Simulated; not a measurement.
**Two inputs for La₂SnS₅**

This input was run with an electronic-structure code:

```yaml
crystal:
  lattice:
    - [7.98390196, 0.0, 0.0]
    - [0.0, 11.3340619, 0.0]
    - [0.0, 0.0, 4.01898181]
  atoms:
    - { symbol: La, position: [0.57506348, 0.16886442, 0.5] }
    - { symbol: La, position: [0.42493652, 0.83113558, 0.5] }
    - { symbol: La, position: [0.07506348, 0.33113558, 0.5] }
    - { symbol: La, position: [0.92493652, 0.66886442, 0.5] }
    - { symbol: Sn, position: [0.5, 0.5, 0.0] }
    - { symbol: Sn, position: [0.0, 0.0, 0.0] }
    - { symbol: S, position: [0.68723513, 0.43068961, 0.5] }
    - { symbol: S, position: [0.31276487, 0.56931039, 0.5] }
    - { symbol: S, position: [0.18723513, 0.06931039, 0.5] }
    - { symbol: S, position: [0.81276487, 0.93068961, 0.5] }
    - { symbol: S, position: [0.85765615, 0.20155545, 0.0] }
    - { symbol: S, position: [0.14234385, 0.79844455, 0.0] }
    - { symbol: S, position: [0.5, 0.0, 0.0] }
    - { symbol: S, position: [0.0, 0.5, 0.0] }
    - { symbol: S, position: [0.64234385, 0.70155545, 0.0] }
    - { symbol: S, position: [0.35765615, 0.29844455, 0.0] }
kpoints:
  mp_grid: { grid: [4, 3, 8] }
scf:
  occupations: { method: tetrahedron }
hamiltonian:
  xc: pbe
  pseudopotentials: { kind: paw }
output:
  forces: true
  stress: true
  populations: true
  efg:
    quadrupole_moments_barn: { La: 0.206, Sn: -0.132, S: -0.0694 }
    contact_densities: true
```

The quadrupole moment typed for Sn is that of the 23.9 keV Mössbauer state of ¹¹⁹Sn; the ground state has I = 1/2 and no quadrupole moment.

It converged. Of its output the block on the nuclei alone is shown, without the SCF iterations, energies, forces and stress (one atom of each set):

```
--- PAW observables at the nuclei: V_zz in 10²¹ V/m², potentials from the cell's mean, atoms counted from 1 ---
  atom   1  La V_zz =    +6.536405   η = 0.2039   by run symmetry: allowed   C_q = +32.5582 MHz
            electrostatic potential = -9874.102989 V   contact ρ = 2247066.154182 e/Å³
  atom   5  Sn V_zz =    +4.342482   η = 0.6283   by run symmetry: allowed   C_q = -13.8601 MHz
            electrostatic potential = -8172.174490 V   contact ρ = 1236323.291677 e/Å³
  atom   7  S  V_zz =    +8.162299   η = 0.9270   by run symmetry: allowed   C_q = -13.6970 MHz
            electrostatic potential = -1636.868108 V   contact ρ = 19769.800889 e/Å³
  atom  11  S  V_zz =    +6.189684   η = 0.2081   by run symmetry: allowed   C_q = -10.3868 MHz
            electrostatic potential = -1636.926451 V   contact ρ = 19767.218766 e/Å³
  atom  13  S  V_zz =    -2.929225   η = 0.3956   by run symmetry: allowed   C_q = +4.9155 MHz
            electrostatic potential = -1637.624064 V   contact ρ = 19766.472677 e/Å³
```

**Question.** Can these gradients be trusted, and how do they compare with a run on standard settings?

**Answer.** As results of these settings, within the limits told below. Against the standard input the change is `scf.occupations.width`: 0.05 → not typed; `scf.occupations.method`: fermi_dirac → tetrahedron. A site carries the number of its first atom; V_zz in 10²¹ V/m².

```tsv
site	atom	V_zz standard	η standard	V_zz here	η here
La	1	6.52	0.20	6.54	0.20
Sn	5	4.35	0.63	4.34	0.63
S7	7	8.16	0.93	8.16	0.93
S11	11	6.15	0.21	6.19	0.21
S13	13	-2.79	0.41	-2.93	0.40
```

The largest change of V_zz is on S13, from -2.79 to -2.93. In per cent, |V_zz| changes by 0 on La, 0 on Sn, 0 to +5 on S (all sites that start above 2). SCF iterations: 7 and 7. New warnings: band table not solved further, tetrahedron derivatives may miss energy slope.

On the reference run: The run finds no gap above 0.1 eV (a metal, or nearly one), so the gradients can move by 10 % or more with the k-mesh. Without spin–orbit coupling (the program notes it for La and Sn) the gradients can shift by some per cent, and by up to a factor of two, as the program warns. Semilocal functionals make gaps too small and can close them, so the real compound need not be a metal.

Time and hardware: of two timed runs behind this (inputs of 16 atoms), the shorter took 43 s of wall time and the longer 52 s, on one thread of Intel Xeon 6975P-C (Granite Rapids). Launch command: `dft run input.yaml --threads 1 --pin off --max-ram 2560MiB --backend cpu --events-out ev --progress --plain --runs-dir out`. The hosts were shared with other jobs. The program was a development build.
